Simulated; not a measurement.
Starting structure of a cell relaxation (symmetry kept):

```cif
data_structure
_symmetry_space_group_name_H-M 'P-6m2'
_symmetry_Int_Tables_number 187
_cell_length_a 2.8234
_cell_length_b 2.8234
_cell_length_c 2.8317
_cell_angle_alpha 90.000
_cell_angle_beta 90.000
_cell_angle_gamma 120.000
_cell_volume 19.55
loop_
_atom_site_label
_atom_site_type_symbol
_atom_site_symmetry_multiplicity
_atom_site_Wyckoff_symbol
_atom_site_fract_x
_atom_site_fract_y
_atom_site_fract_z
_atom_site_occupancy
Ti1 Ti 1 e 0.66667 0.33333 0.00000 1
O1 O 1 b 0.00000 0.00000 0.50000 1
```

The calculation used DFT PBE+D3(BJ), scalar-relativistic, plane waves, PAW.

Settings: cutoff 420 eV, Γ-centred mesh 18×18×14 on the computed 2-atom cell, Gaussian smearing of 0.10 eV; no spin polarisation.

Problem. What does it relax to?

Solution. The volume decreases by 0.29 Å³/atom to 9.49 Å³/atom, and the energy falls by 6.4 meV/atom. Final structure:
```
Ti O
1.0
     2.79285    0.00000    0.00000
    -1.39642    2.41868    0.00000
     0.00000    0.00000    2.80863
Ti O
1 1
Direct
  0.66667 0.33333 0.00000
  0.00000 0.00000 0.50000
```

Spin polarisation was left out, and a magnetic state may lie lower.

This form isn't the usual stable structure of the compound.

Cost: 1 run of about 1 core-minutes, on AMD EPYC (Zen 3) (shared hosts).